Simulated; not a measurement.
# K: strain energy, fitted

K, P6_3/mmc, a = 4.615 Å, c = 15.012 Å. This isn't the element's structure at ambient conditions. The program: PBE+D3(BJ), PAW, 420 eV, Γ-centred 12×12×4 mesh on 4 atoms, Gaussian smearing 0.10 eV; no spin polarisation. Series: strain along c alone, the other axes held, atoms fixed by symmetry; x is the strain in per cent. y is the free energy over the unstrained cell, V0 = 69.212 Å³/atom.

```
x (%) y (meV/atom)
 -3.0             ?
 -2.0          0.57
 -1.0          0.10
  0.0          0.00
  1.0          0.26
  2.0          0.86
  3.0          1.78
```

Task: Fit y = c2 x² + c3 x³ to the other rows, turn c2 into a modulus, and predict the missing energy.

Result: Least squares on the rows shown. y = 0.1687 x² + 0.01112 x³. In eV per unit strain² c2 is 1.687; this is C33 with relaxed ions (E = ½ C33 V0 ε²): 2 × 1.687 × 160.2 / (69.212) = 7.8 GPa. Energies this small carry numerical noise of a few hundredths of a meV. The unstrained cell keeps some stress along the strain, worth a slope of 0.08 meV/atom per %, which the form leaves out. With a term in x⁴ added, the coefficient of x² becomes 0.2047, 21 % more, which shows how far this figure hangs on the form. At x = -3.0 the fit asked for gives 1.22 meV/atom. The run gave 1.42 meV/atom, so the fit is 0.20 meV/atom too low, 11 % of the span of the series, against an rms of 0.06 meV/atom on the fitted rows. The row lies outside the fitted range. With a term in x⁴ added, a fit to the same known rows predicts 0.78 meV/atom, further off still.

Cost: 7 runs of about 1.7 core-minutes in all, on AMD EPYC 7R43 (Zen 3) (shared hosts).